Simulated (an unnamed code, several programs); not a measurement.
A 5-atom cell of Na2PdC2 (P-3m1) from a materials database, relaxed with PBE in the unnamed code (plane waves, PAW): it is trigonal, P-3m1 (No. 164); a = 4.511 Å, c = 5.269 Å in the conventional setting, 18.57 Å³ an atom. Around Na lie 3 C at 2.66 Å; around Pd lie 2 C at 2.00 Å; around C lie 1 C at 1.27 Å and 1 Pd at 2.00 Å and 3 Na at 2.66 Å. The cell was then scaled with its shape and fractional coordinates held, which makes it stiffer than a relaxed compression. Calculated for a static, non-magnetic cell.

| V (Å³/atom) | E (meV/atom) |
| --- | --- |
| 17.457 | 16.04 |
| 18.571 | 0.00 |
| 19.128 | 3.41 |
| 19.685 | 12.98 |

Q: Pass a cubic E = c₀ + c₁u + c₂u² + c₃u³, with u = V − 18.710 Å³, through these points.

A: c₀ = 0.21, c₁ = +3.126, c₂ = 11.252, c₃ = -1.0561 (meV and Å³).

Q: Where is the minimum, and what bulk modulus follows?

A: dE/du = 0 at u = -0.136, so V₀ = 18.57 Å³. B = V₀ d²E/dV² = 18.57 × (2c₂ + 6c₃u) = 18.57 × 23.367 = 434 meV/Å³, and 1 meV/Å³ is 0.16022 GPa: 70 GPa. A third-order Birch-Murnaghan fit to all five points gives 18.57 Å³ and 69 GPa.

Q: Predict the energy and the pressure at the withheld volume, 18.014 Å³.

A: With u = -0.696: E ≈ 3.84 meV and P = −dE/dV ≈ +2.25 GPa. The run gives 3.80 meV and, from its stress, +2.24 GPa.

Timing: 5 of the runs behind this (PBE single point; inputs of 5 atoms) took 1.7 to 1.8 s of wall time each (median 1.8 s), on 2 threads of Arm Neoverse V1. Launch command: `dft run input.yaml --threads 2 --pin off --max-ram 3686MiB --backend cpu --events-out ev --progress --plain --runs-dir out`. The hosts were shared, so the times are rough. The unnamed code was a development build.
